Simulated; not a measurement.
# Clamped-ion strain scan in Zn2SeS

Method: DFT PBE, scalar-relativistic, plane waves, PAW. The runs took a 420 eV cutoff, a Γ-centred 9×9×9 mesh and Gaussian smearing (0.05 eV). No spin polarisation. Energies are free energies at this smearing, counted from the undisturbed cell; pressure is positive in compression.

The starting cell (as given, not relaxed at this level; it stands at 2.3 GPa, and it needn't be the usual structure):

```
Zn Se S
1.0
     1.95375    1.12800    6.38365
    -1.95375    1.12800    6.38365
     0.00000   -2.25600    6.38365
Zn Se S
2 1 1
Direct
  0.00374 0.00374 0.00374
  0.49638 0.49638 0.49638
  0.62453 0.62453 0.62453
  0.12535 0.12535 0.12535
```

The cell is strained by ε times the Voigt pattern (1, 1, 0, 0, 0, 0) (xx, yy, zz, yz, xz, xy; engineering shear) with fractional coordinates fixed.

```tsv
ε	ΔE (meV/atom)	stress summed along the pattern (GPa, tension positive)	pressure (GPa)	gap on the mesh (eV)
-0.1500	1012.0	-145.61	56.1	0.98
-0.0750	221.0	-48.53	19.1	1.80
0.0000	0.0	-4.51	2.3	1.49
0.0375	8.1	6.81	-2.1	1.25
0.1125	150.0	17.81	-6.6	0.86
0.1500	255.9	19.80	-7.6	0.74
```

Run times: 6 of the runs behind this (PBE single point; inputs of 4 atoms) took 9.7 to 19 s of wall time each (median 13 s), on one thread (processor not recorded). Launch command: `dft run input.yaml --threads 1 --pin off --max-ram 1228MiB --backend cpu --events-out ev --progress --plain --runs-dir out`. The program was a development build.
